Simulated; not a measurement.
**Ta2C on a mismatched substrate**

Level of theory: DFT r2SCAN, scalar-relativistic, plane waves, PAW. (500 eV cutoff, 18×18×10 k-mesh, Gaussian smearing of 0.10 eV, no spin polarisation)

The relaxed crystal:

```
Ta C
1.0
     3.11016    0.00000    0.00000
    -1.55508    2.69348    0.00000
     0.00000    0.00000    4.94230
Ta C
2 1
Direct
  0.33333 0.66667 0.25356
  0.66667 0.33333 0.74644
  0.00000 0.00000 0.00000
```

The a-b plane is strained alike in both directions, as on a substrate, while c and the atoms relax within the symmetry that the strain leaves. Stress is positive in compression; energies are free energies at the smearing used, per atom. In a metal the modulus and the response of c depend on the k mesh and the smearing, and in simple metals such as Al they can be off by tens of per cent.

Spin–orbit coupling is left out, which can shift energies with elements as heavy as these.

| strain (%) | c (Å) | σ in plane (GPa) | ΔE (meV/atom) |
| --- | --- | --- | --- |
| -3.0 | 5.0276 | 19.70 | 48.46 |
| -2.0 | 4.9984 | 12.62 | 21.02 |
| -1.0 | 4.9701 | 6.05 | 5.11 |
| +0.0 | 4.9423 | -0.01 | 0.00 |
| +1.0 | 4.9159 | -5.63 | 4.95 |
| +2.0 | 4.8896 | -10.77 | 19.24 |
| +3.0 | 4.8639 | -15.49 | 42.17 |

Q: Get the biaxial modulus twice, from the stresses and from the energies of the innermost pair.

A: From stress: M = −Δσ/Δε = (6.05 − (-5.63)) / 0.020 = 584 GPa. Two in-plane directions each store σε/2, so the energy density is Mε²: M = (mean ΔE)/(V ε²) = 5.03 meV / (13.801 Å³ × 0.010²) × 0.16022 GPa Å³/meV = 584 GPa. The two agree.

Q: How well does Mε², with M from the stresses, predict the outermost points?

A: 45.3 meV predicted against 48.5 computed at -3.0 %; 45.3 meV predicted against 42.2 computed at +3.0 %. Compression costs more than stretching, the usual sign of bonds that stiffen as they shorten.

Q: How does c respond, and up to what thickness can a film with 1 % or 2 % misfit stay coherent on a thick substrate?

A: c answers with ε_c = −0.55 ε. In an isotropic solid that ratio is 2ν/(1 − ν), so ν = r/(2 + r) = 0.21. A film of thickness h stores Mε²h per area, 58.4 mJ/m² per nm at 1 %. The Matthews–Blakeslee balance for pure edge misfit dislocations, h = b/(8πf(1 + ν)) × (ln(h/b) + 1), with b taken as the in-plane vector a = 3.11 Å, solved by iteration, gives 3.5 nm at f = 1 % and 1.2 nm at 2 %. This is an isotropic estimate in which the moduli cancel; the real Burgers vector, glide system, anisotropy and slow kinetics can shift it by a factor of a few, mostly upward.

Wall-clock times with 3 atoms in the input, where recorded: r2SCAN single point, 43 s; r2SCAN cell relaxation (6 runs), 5.2 to 6.5 min each. They ran on one thread of Intel Xeon at 2.5 GHz (Skylake/Cascade Lake). Launch command: `dft run input.yaml --threads 1 --pin off --max-ram 2560MiB --backend cpu --events-out ev --progress --plain --runs-dir out`. Each time covers all that its run computed. The hosts were shared, and the program was a development build.
